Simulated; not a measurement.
# LaGe3Rh (I4mm): band structure with PBEsol

Aim: the band structure of LaGe3Rh with PBEsol.

Program: an electronic-structure code. These are calculated values, not measurements. Logs are shortened: lines on timing, memory, paths and dates and some standing lists are left out, and cuts for length are marked.

## 1. The crystal as given

The structure is tetragonal, space group I4mm (No. 107). Conventional cell: a = 4.432 Å, b = 4.432 Å, c = 10.101 Å, α = 90.00°, β = 90.00°, γ = 90.00°. Around La (site symmetry 4mm) lie 12 Ge at 3.23 to 3.46 Å and 5 Rh at 3.43 to 3.53 Å. Around Rh (site symmetry 4mm) lie 5 Ge at 2.41 to 2.45 Å. Ge (site symmetry 4mm) has 1 Rh at 2.41 Å and 4 Ge at 2.73 Å as nearest neighbours. Around Ge (site symmetry 2mm) lie 2 Rh at 2.45 Å and 2 Ge at 2.73 Å.

The cell is a database's computed one.

## 2. Band structure, PBEsol

The input, input.yaml:

```yaml
crystal:
  lattice:
    - [-2.2160949951, 2.2160949951, 5.0506525313]
    - [2.2160949951, -2.2160949951, 5.0506525313]
    - [2.2160949951, 2.2160949951, -5.0506525313]
  atoms:
    - { symbol: La, position: [0.57868442, 0.57868442, 0.0] }
    - { symbol: Rh, position: [0.23887923, 0.23887923, 0.0] }
    - { symbol: Ge, position: [0.00037862, 0.00037862, 0.0] }
    - { symbol: Ge, position: [0.84192515, 0.34192515, 0.5] }
    - { symbol: Ge, position: [0.34192515, 0.84192515, 0.5] }
hamiltonian:
  xc: pbesol
  pseudopotentials: { kind: paw }
kpoints:
  mp_grid: { grid: [7, 7, 7] }
  band_path:
    path:
      - [[0.0, 0.0, 0.0], [0.0, 0.0, 0.5], [-0.0962613099, 0.0962613099, 0.5], [-0.298130655, 0.298130655, 0.298130655], [0.0, 0.0, 0.0], [0.5, 0.5, -0.5], [0.298130655, 0.701869345, -0.298130655], [0.0, 0.5, 0.0], [0.25, 0.25, 0.25], [0.5, 0.5, -0.0962613099], [0.5, 0.5, -0.5]]
      - [[0.0, 0.0, 0.5], [0.25, 0.25, 0.25]]
    npoints: 14
scf:
  occupations: { method: fermi_dirac, width: 0.05 }
  n_extra_bands: 12
output:
  forces: true
  stress: true
  eigenvalues: true
  fatbands: false
```

Potentials or basis: built-in PAW.

Started as:

```console
> dft run input.yaml --threads 2 --pin off --max-ram 5632MiB --backend cpu --events-out ev --progress --plain --runs-dir out
```

Output:

```text
Warning: RAYON_NUM_THREADS=2 ignored (pool sized by the plan → 2); use --threads N
scf.n_extra_bands = 12 over 35 filled bands (N_el = 70.0): the run solves 47 bands
Engine: dft, aarch64-unknown-linux-gnu
Pseudopotentials: kind: paw
Pseudopotential: La, paw, valence charge 11, recommended cutoff 420 eV (normal), La.paw
Pseudopotential: Rh, paw, valence charge 17, recommended cutoff 420 eV (normal), Rh.paw
Pseudopotential: Ge, paw, valence charge 14, recommended cutoff 420 eV (normal), Ge.paw
Functional definition: PBEsol
  exchange = pbesol_x
  correlation = pbesol_c
Crystal: 5 atoms, lattice volume = 99.217 Å³
Basis set: ecut = 420 eV, 1961 PW (Γ), exchange–correlation on 80×80×80 points (8 copies of the dense FFT grid, shifted against one another)
Bands: 47, of which v1, the nominal top of the filled ones, is band 35 counted from 1 (34 counted from 0)
Symmetry: 8 space group operations
Space group: I4mm (ITA 107), of the structure as read, at distance tolerance 4.6e-5 Å
k-points: 40 of 343 (time reversal used)
Non-local potential: La, projectors of the file, l = 0: 3, l = 1: 2, l = 2: 2, l = 3: 3
Non-local potential: Rh, projectors of the file, l = 0: 3, l = 1: 2, l = 2: 2, l = 3: 1
Non-local potential: Ge, projectors of the file, l = 0: 2, l = 1: 2, l = 2: 3, l = 3: 1
PAW form: soft (Blöchl's): semilocal exchange-correlation on the pseudo side does not see the compensation charge
PAW frozen core: La, regenerated for the run's functional, and the local potential with it (the file was generated under x = pbe(κ = 0.804, μ = 0.2195149727645171), c = pbe(β = 0.06672455060314922))
PAW frozen core: Rh, regenerated for the run's functional, and the local potential with it (the file was generated under x = pbe(κ = 0.804, μ = 0.2195149727645171), c = pbe(β = 0.06672455060314922))
PAW frozen core: Ge, regenerated for the run's functional, and the local potential with it (the file was generated under x = pbe(κ = 0.804, μ = 0.2195149727645171), c = pbe(β = 0.06672455060314922))
PAW one-centre angular grid: La, 590 points (default); XC on 64 Gauss nodes
PAW one-centre angular grid: Rh, 590 points (default); XC on 64 Gauss nodes
PAW one-centre angular grid: Ge, 590 points (default); XC on 64 Gauss nodes
Initial density: superposition of atomic densities (neutral atoms: chi_scale 0, normalization atom), corrected by the library's trained network
Initial wavefunctions: pseudopotential atomic-orbital guess
Functional: x = pbesol(κ = 0.804, μ = 0.12345679012345678), c = pbesol(β = 0.046)
SCF iter   1: F=—  HF=-25264.595491 eV  |F-HF|=—  |Δ(HF+E_count)|=         —  Δρ=7.23e-3  dr2=7.53e-2  ethr=1.77e-3  ⟨swp⟩=5.8  Hψ=6409  notcnv=0  defer=23
preconditioner: auto → Kerker (q_TF=auto, 2.574 Å⁻¹)  [metal: Δε(μ)=0.061 eV  Ē_g=17.637 eV  σ=0.050 eV  W_gap=0.28  n_scr=32 (ndim 8)  ℏωp=28.9 eV  f_vac=0.000  D(μ)=1.70/eV (n_scr^D=10)]
SCF iter   2: F=—  HF=-25264.588271 eV  |F-HF|=—  |Δ(HF+E_count)|=   7.22e-3  Δρ=3.00e-3  dr2=1.34e-2  ethr=1.08e-4  ⟨swp⟩=1.6  Hψ=2358  notcnv=0  defer=29
SCF iter   3: F=—  HF=-25264.587069 eV  |F-HF|=—  |Δ(HF+E_count)|=   1.20e-3  Δρ=7.71e-4  dr2=6.76e-4  ethr=1.91e-5  ⟨swp⟩=2.0  Hψ=2603  notcnv=0  defer=29
SCF iter   4: F=—  HF=-25264.586965 eV  |F-HF|=—  |Δ(HF+E_count)|=   1.04e-4  Δρ=2.74e-4  dr2=1.40e-4  ethr=9.66e-7  ⟨swp⟩=2.2  Hψ=3168  notcnv=0  defer=29
SCF iter   5: F=—  HF=-25264.586932 eV  |F-HF|=—  |Δ(HF+E_count)|=   3.37e-5  Δρ=9.83e-5  dr2=1.70e-5  ethr=2.00e-7  ⟨swp⟩=2.0  Hψ=2980  notcnv=0  defer=29
SCF iter   6: F=—  HF=-25264.586929 eV  |F-HF|=—  |Δ(HF+E_count)|=   2.32e-6  Δρ=3.43e-5  dr2=1.95e-6  ethr=2.43e-8  ⟨swp⟩=2.1  Hψ=2808  notcnv=0  defer=29
SCF iter   7: F=-25264.586929 eV  HF=-25264.586929 eV  |F-HF|=3.09e-8  |Δ(HF+E_count)|=   3.84e-7  Δρ=7.91e-6  dr2=7.33e-8  ethr=1.43e-10  ⟨swp⟩=7.8  Hψ=8610  notcnv=0
SCF 1 converged in 7 iterations: F = -25264.586929 eV  dr2 = 7.33e-8
NSCF: frozen V_eff on 156 k-points
SCF converged after 7 iterations
Free energy (F): -25264.586929 eV
Harris-Foulkes:  -25264.586929 eV  (|F-HF|=3.09e-8)
Internal energy: -25264.573209 eV  (E = F + TS)
E sigma→0 (E₀):  -25264.580069 eV
Entropy (-TS):   -0.013720 eV (-2.744 meV/atom)
Fermi energy:    13.494605 eV
--- Per-component energies (eV) ---
  E_band       = -489.328555
  E_kinetic    = 1103.167981
  E_local      = -9540.640088  (includes V_loc(G=0)·N_el)
  E_nonlocal   = 1712.764200
  E_hartree    = 4066.186207
  E_xc         = -586.504238
  E_vxc        = -622.858556  (∫ρ·V_xc dr)
  E_paw        = -14789.033482  (= ΣΔE_a)
  E_vpaw       = -1274.138384  (= ΣTr[D̂ρ^β])
  E_aug_tail   = 0.001738  (compensation charges beyond the density's cutoff)
  E_ewald      = -7233.715045
  E_core_change = 3.199518  (= ΣΔE_core)
  E_smearing   = -0.013720  (= −TS)
  E_closure    = -0.000000  (closes the sum)
  Σ components = -25264.586929   (vs F -25264.586929, Δ=0.00e0)
--- Forces (eV/Å), atoms counted from 1 ---
  atom   1  La    -0.00000000     0.00000000    -0.01032381
  atom   2  Rh    -0.00000000     0.00000000     0.00142727
  atom   3  Ge     0.00000000    -0.00000000     0.06032754
  atom   4  Ge    -0.00000000     0.00000000    -0.02572044
  atom   5  Ge     0.00000000     0.00000000    -0.02572044
  max |Σ_I F_I| component: 9.88e-6 eV/Å
--- Stress (GPa, compression-positive) ---
       -2.398218       0.000000      -0.000000
        0.000000      -2.398218      -0.000000
       -0.000000       0.000000      -2.729699
  P = ⅓ Tr σ = -2.5087 GPa (-25.087 kbar)
--- Band table (eV; the first three rows and the last of 40) ---
  k-point 0: bands = ["-64.9293", "-32.8965", "-32.8965", "-32.8803", "-19.1741", "-11.0588", "-11.0488", "-11.0274", "-11.0274", "-11.0180", "-10.9446", "-10.9422", "-10.9317", "-10.9271", "-10.9271", "-10.8890", "-10.8571", "-10.8480", "-10.8332", "-10.8332", "-3.0125", "-2.8488", "-2.8488", "1.6876", "6.3056", "6.4083", "8.9154", "8.9154", "10.1187", "10.4457", "10.9072", "11.0756", "12.0264", "12.0264", "13.6485", "13.6485", "14.4218", "14.8369", "15.4326", "15.4543", "15.4543", "15.5954", "15.6198", "16.0470", "16.0470", "16.2544", "17.6615"]
  k-point 1: bands = ["-64.9293", "-32.8968", "-32.8968", "-32.8801", "-19.1701", "-11.0572", "-11.0390", "-11.0281", "-11.0238", "-11.0216", "-10.9525", "-10.9409", "-10.9345", "-10.9294", "-10.9262", "-10.8869", "-10.8579", "-10.8506", "-10.8341", "-10.8330", "-3.0038", "-2.9085", "-2.8874", "2.0342", "5.8881", "6.2898", "8.6266", "9.1517", "10.3875", "10.6868", "10.9635", "11.0546", "12.1054", "12.1935", "12.4998", "13.1225", "15.0358", "15.0696", "15.4069", "15.4227", "15.4691", "15.6174", "15.6535", "15.7365", "16.3561", "16.7727", "17.0952"]
  k-point 2: bands = ["-64.9293", "-32.8975", "-32.8975", "-32.8797", "-19.1615", "-11.0529", "-11.0356", "-11.0245", "-11.0185", "-11.0164", "-10.9760", "-10.9485", "-10.9304", "-10.9269", "-10.9218", "-10.8842", "-10.8565", "-10.8546", "-10.8376", "-10.8341", "-3.0287", "-2.9735", "-2.9623", "2.9077", "5.1294", "5.9527", "8.5662", "9.6140", "9.7930", "10.2366", "10.8342", "11.5164", "11.7249", "11.7811", "12.2980", "14.3468", "14.8743", "15.3063", "15.4272", "15.4333", "15.5420", "15.5960", "15.8047", "15.8200", "16.3028", "17.1246", "17.4222"]
  k-point 39: bands = ["-64.9293", "-32.8968", "-32.8965", "-32.8802", "-19.1707", "-11.0584", "-11.0437", "-11.0271", "-11.0262", "-11.0197", "-10.9475", "-10.9399", "-10.9321", "-10.9292", "-10.9282", "-10.8880", "-10.8571", "-10.8507", "-10.8334", "-10.8323", "-3.1297", "-2.9123", "-2.8502", "2.5322", "5.3471", "6.0228", "9.2061", "9.4400", "9.5199", "10.7225", "10.7420", "11.1581", "11.6924", "13.8274", "13.9090", "14.6234", "14.6854", "14.9289", "15.2354", "15.2829", "15.4468", "15.4989", "15.5818", "15.7117", "15.7651", "16.2004", "16.2152"]
```

It took 29 s on 2 threads of Arm Neoverse V2, shared host; peak memory 0.63 GiB.

What came out:

```yaml
Free_energy: -25264.5869 eV
Pressure: -2.5 GPa
Largest_force: 0.060 eV/Å
Band_gap_on_the_k_mesh: none (metal or under the smearing width)
```

Forces on the atoms (eV/Å):
```
La   0.000  0.000 -0.010
Rh   0.000  0.000  0.001
Ge   0.000  0.000  0.060
Ge   0.000  0.000 -0.026
Ge   0.000  0.000 -0.026
```

Levels at the corners of the path, in eV from the Fermi level:
```tsv
point	band 31	band 32	band 33	band 34	band 35	band 36	band 37	band 38	band 39	band 40
Γ	-2.59	-2.42	-1.47	-1.47	0.15	0.15	0.93	1.34	1.94	1.96
X	-2.75	-2.68	-2.58	-1.79	-1.57	1.72	1.73	1.84	1.98	2.00
Y	-2.81	-2.49	-2.16	-1.77	-1.30	1.57	1.74	1.80	1.94	1.99
S	-3.03	-2.25	-1.84	-1.28	-0.30	0.72	1.49	1.79	1.82	1.95
Γ	-2.59	-2.42	-1.47	-1.47	0.15	0.15	0.93	1.34	1.94	1.96
Z	-2.30	-2.30	-2.10	-0.14	0.95	0.95	1.07	1.38	1.74	1.92
S1	-3.03	-2.25	-1.84	-1.28	-0.30	0.72	1.49	1.79	1.82	1.95
N	-2.89	-2.32	-1.91	-1.14	-0.45	0.24	1.27	1.75	1.80	1.92
P	-2.82	-2.55	-2.14	-2.14	-1.57	1.30	1.77	1.77	1.99	1.99
Y1	-2.81	-2.49	-2.16	-1.77	-1.30	1.57	1.74	1.80	1.94	1.99
Z	-2.30	-2.30	-2.10	-0.14	0.95	0.95	1.07	1.38	1.74	1.92
X	-2.75	-2.68	-2.58	-1.79	-1.57	1.72	1.73	1.84	1.98	2.00
P	-2.82	-2.55	-2.14	-2.14	-1.57	1.30	1.77	1.77	1.99	1.99
```

Caveat: spin-orbit coupling is left out, which moves the levels of the heavy elements; the PAW data sets come from PBE, with cores solved anew for the run's functional, which leaves a small shift of forces and pressure.
